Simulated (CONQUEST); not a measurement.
**LiF (Griceite) under changes of volume**

One of the cells (8.169 Å³/atom); the others are scaled copies at fixed shape and fractional positions:

```xyz
4
Lattice="2.8482 0.0000 0.0000 0.0000 2.8482 0.0000 0.0000 0.0000 4.0280" Properties=species:S:1:pos:R:3 pbc="T T T"
F     0.0000    0.0000    2.0140
F     1.4241    1.4241    0.0000
Li    0.0000    0.0000    0.0000
Li    1.4241    1.4241    2.0140
```

| Item | Value |
| --- | --- |
| Program | CONQUEST 1.3 |
| Functional | PBEsol |
| Potentials or basis | PseudoDojo NC PBEsol, DZP, grid of 32 × 32 × 48 points |
| k mesh | 9 × 9 × 7 |
| Occupations | fermi-dirac, width 0.05 eV |
| Spin | no spin polarisation |

```tsv
volume (Å³/atom)	energy over the lowest point (meV/atom)	pressure (GPa)	gap on the mesh (eV)
7.679	6.41	4.5	9.46
7.842	2.61	2.9	9.26
8.006	0.52	1.3	9.07
8.169	0.00	-0.2	8.89
8.333	1.02	-1.7	8.72
8.496	3.44	-2.9	8.55
8.659	?	?	?
```

Question: What does the run at 8.659 Å³/atom give?

Answer: Energy over the lowest point 6.96 meV/atom; pressure -4.0 GPa; gap on the mesh 8.39 eV.

Worked out: A Birch-Murnaghan fit of order 3 (a polynomial in V^(-2/3)) to the other rows has its minimum at 8.14 Å³/atom with B0 = V·E''(V) = 74 GPa (rough, since the energies scatter). It gives 7.19 meV/atom at 8.659 Å³/atom, against the run's 6.96, and -dE/dV = -4.3 GPa, against -4.0. A straight line through the other rows of the gap, of slope -8.97 eV per unit of ln V, extrapolates to 8.37 eV, against the run's 8.39.

Energies are extrapolated to zero smearing.

Caveats: an odd mesh through Γ misses points on the zone boundary, where band edges often lie; the basis of atomic orbitals isn't converged, which shifts pressures, moduli and gaps; the run breaks the cell's symmetry a little (some runs).

Run times: 7 timed runs behind this (PBEsol equation of state) took 1.7 to 2.1 min of wall time each (median 1.8 min), on one thread of Intel Xeon 6975P-C (Granite Rapids). Launch command: `OMP_NUM_THREADS=1 Conquest`. The hosts were shared, so the times are rough.
